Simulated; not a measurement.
Which of these structures of Gd lies lowest?

All numbers below come from an electronic-structure code, DFT, r2SCAN, all-electron LAPW, scalar-relativistic.

Each cell is taken as listed (from a database or a relaxation; residual pressures are under 0.6 GPa and forces under 0.08 eV/Å), on meshes of about 0.2 Å⁻¹ spacing; energies are extrapolated to zero smearing, with no zero-point or thermal terms. Other structures, the observed one among them, may be missing from this set and lie lower. All runs are spin-polarised from parallel starts; other orders weren't tried.

Semilocal functionals without a Hubbard term describe localised f shells poorly; where the shell is localised, the real material differs.

Spin–orbit coupling is left out, though it moves levels of the heavy atoms by tenths of an eV or more.

(1) Order the structures by energy per atom, lowest first, and give the differences.
A.
```cif
data_structure
_symmetry_space_group_name_H-M 'Im-3m'
_symmetry_Int_Tables_number 229
_cell_length_a 4.0500
_cell_length_b 4.0500
_cell_length_c 4.0500
_cell_angle_alpha 90.000
_cell_angle_beta 90.000
_cell_angle_gamma 90.000
_cell_volume 66.43
loop_
_atom_site_label
_atom_site_type_symbol
_atom_site_symmetry_multiplicity
_atom_site_Wyckoff_symbol
_atom_site_fract_x
_atom_site_fract_y
_atom_site_fract_z
_atom_site_occupancy
Gd1 Gd 2 a 0.00000 0.00000 0.00000 1
```
(COD 1522526, reported; 11×11×11 mesh on the primitive cell, smearing 0.08 eV, P = 0.5 GPa, final moment 7.99 μB/atom)
B.
Space group P6_3/mmc (No. 194). a = 3.649 Å, b = 3.649 Å, c = 5.837 Å, α = 90.00°, β = 90.00°, γ = 120.00°
```tsv
atom	site	symmetry	x	y	z
Gd	2c	-6m2	0.3333	0.6667	0.2500
```
(hcp type, relaxed by us; 14×14×8 mesh on the primitive cell, smearing 0.05 eV, P = 0.3 GPa, final moment 7.92 μB/atom)

## Answers

(1) B (0 meV/atom), A (143 meV/atom).

Of two timed runs behind this, the shorter took 32 s of wall time and the longer 2 min, on one thread (processor not recorded). Launch command of the longer: `dft run input.yaml --threads 1 --pin off --max-ram 3072MiB --backend cpu --events-out ev --progress --plain --runs-dir out`. The program was a development build.
